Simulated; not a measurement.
Space group Pm-3m (No. 221). a = 5.174 Å, b = 5.174 Å, c = 5.174 Å, α = 90.00°, β = 90.00°, γ = 90.00°
```
atom site symmetry x y z
  Sr    3c    4/mm.m  0.0000  0.5000  0.5000
  Sn    1a m-3m  0.0000  0.0000  0.0000
   O    1b m-3m  0.5000  0.5000  0.5000
```

Equation of state of this Sr$_{3}$SnO structure (not necessarily the ground state), with shape and atoms relaxed at each volume where symmetry leaves them free. It has no gap at any of these volumes. Level of theory: DFT PBE, scalar-relativistic, plane waves, PAW.

Plane waves to 420 eV, a k mesh through Γ of 8×8×8 on the computed 5-atom cell and Gaussian smearing (0.10 eV); no spin polarisation.

| V (Å³/atom) | E − E(largest V) (meV/atom) | P (GPa) |
| --- | --- | --- |
| 24.373 | 36.69 | 7.42 |
| 25.204 | 4.40 | 5.09 |
| 26.035 | -16.77 | 3.11 |
| 26.866 | -28.43 | 1.43 |
| 27.697 | -32.05 | 0.00 |
| 28.528 | -28.80 | -1.22 |
| 29.359 | -19.72 | -2.26 |
| 30.467 | 0.00 | -3.40 |

Problem. Fit a third-order Birch–Murnaghan equation to E(V).

Solution. V0 = 27.70 Å³/atom, B0 = 44 GPa, B0' = 4.4.

Cost: 8 runs of about 1 core-minutes in all, on Intel Xeon Platinum 8581C (Emerald Rapids) (shared hosts).